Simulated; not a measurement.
Theory: DFT PBE, scalar-relativistic, plane waves, PAW, and for the lanthanide a 4f-in-core norm-conserving potential. All cells share a 690 eV cutoff and Γ-centred k meshes spaced about 0.3 Å⁻¹ or finer (0.25 for metals, 2π included). No spin polarisation.

These are static total energies at zero pressure.

Compare these two cells of SmB₂, each relaxed at this level.

1.

```
CELL_PARAMETERS angstrom
3.32455 0.00000 0.00000
-1.66227 2.87914 0.00000
0.00000 0.00000 4.01916
ATOMIC_POSITIONS crystal
Sm 0.00000 0.00000 0.00000
B 0.33333 0.66667 0.50000
B 0.66667 0.33333 0.50000
```

2.

```
CELL_PARAMETERS angstrom
1.57581 -3.56686 0.00000
1.57581 3.56686 0.00000
0.00000 0.00000 3.77382
ATOMIC_POSITIONS crystal
Sm 0.00000 0.00000 0.00000
B 0.27803 0.72197 0.50000
B 0.72197 0.27803 0.50000
```

Task: Which is lower in energy, and by how much?

Result: They are level within the accuracy (under 1 meV/atom apart). Cell 1 has the AlB2 type, space group P6/mmm (No. 191), 12.8 Å³/atom and no gap on its mesh; cell 2 has space group Cmmm (No. 65), 14.1 Å³/atom and no gap. Cell 1 holds B–B nets (shortest 1.92 Å); cell 2 holds B–B chains (shortest 1.63 Å). In cell 1, Sm is surrounded by 12 B at 2.78 Å; B is surrounded by 3 B at 1.92 Å and 6 Sm at 2.78 Å. In cell 2, Sm has 4 B at 2.74 Å, 8 B at 2.92 Å and 2 Sm at 3.15 Å; B is surrounded by 2 B at 1.63 Å, 2 Sm at 2.74 Å and 4 Sm at 2.92 Å. Both come from trial cells of a structure search. Cell 1 has the structure into which a cell as deposited in COD relaxes.

For metals, differences of a few meV/atom aren't resolved. With atoms moved at random, cell 1 and cell 2 came back.

The lanthanide is trivalent by construction, without f bands, f moments or other valences.

Wall-clock times, where recorded: PBE cell relaxation (4 runs, 3 atoms), 33 s to 2 min each on one thread; PBE phonon run, 4.7 min on 3 threads. They ran on Arm Neoverse V1. Launch command of the longest: `dft run input.yaml --threads 3 --pin off --max-ram 8448MiB --backend cpu --events-out ev --progress --plain --runs-dir out`. The times give a sense of scale, and aren't a controlled comparison. The hosts were shared, and the program was a development build.
